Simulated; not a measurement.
## InTe: checking an input

We look at InTe: a measured crystal structure (space group Pm-3m), with 2 atoms per cell. The computed pressure is over 10 GPa in size, so the cell is far from the computed equilibrium volume. Source: COD entry 1537671, which need not be the ambient phase.

Theory: DFT, PBE, PAW, plane waves, scalar-relativistic.

```yaml
crystal:
  lattice:
    - [3.61, 0.0, 0.0]
    - [0.0, 3.61, 0.0]
    - [0.0, 0.0, 3.61]
  atoms:
    - { symbol: In, position: [0.0, 0.0, 0.0] }
    - { symbol: Te, position: [0.5, 0.5, 0.5] }
hamiltonian:
  xc: pbe
  pseudopotentials: { kind: paw }
basis:
  ecutwfc: 420
kpoints:
  mp_grid: { grid: [6, 6, 6] }
scf:
  occupations: { method: fixed }
  lower_state_search: "off"
  max_iter: 100
output:
  forces: true
  stress: true
```

Launched as:
```sh
dft run input.yaml --threads 2 --pin off --max-ram 5120MiB --backend cpu --events-out ev --progress --plain --runs-dir out
```

Machine: 2 threads of AMD EPYC 7R43 64-Core Processor (Zen 3), with other jobs on the host.

Task: Does the program run this input?

Result: No, it refuses it: inconsistent input (scf.occupations.method, magnetization): a σ = 0 step fill (method: fixed, or a smearing width below the step floor) cannot realise an odd electron count (29) without a locked total moment — the per-k integer fill puts the same N_el/2 bands in each spin channel; set magnetization.spin_polarized: true with magnetization.spin_locking.lock_magnetization: hard and an odd magnetization.initial_magnetization (the unpaired electron then fills one channel), or use a smearing method with a finite width, such as fermi_dirac

Task: What has to change?

Result: The setting at fault is “fixed occupations”: with Fermi–Dirac smearing of 0.03 eV and the automatic number of bands the same cell converges in 6 iterations, with no gap on the k-mesh. Changes that cure it: Fermi–Dirac smearing of 0.1 eV (7 iterations, free energy shifted by -9.0 meV/atom, zero-width estimate shifted by -1.2 meV/atom, pressure 13.3 GPa against 13.1).
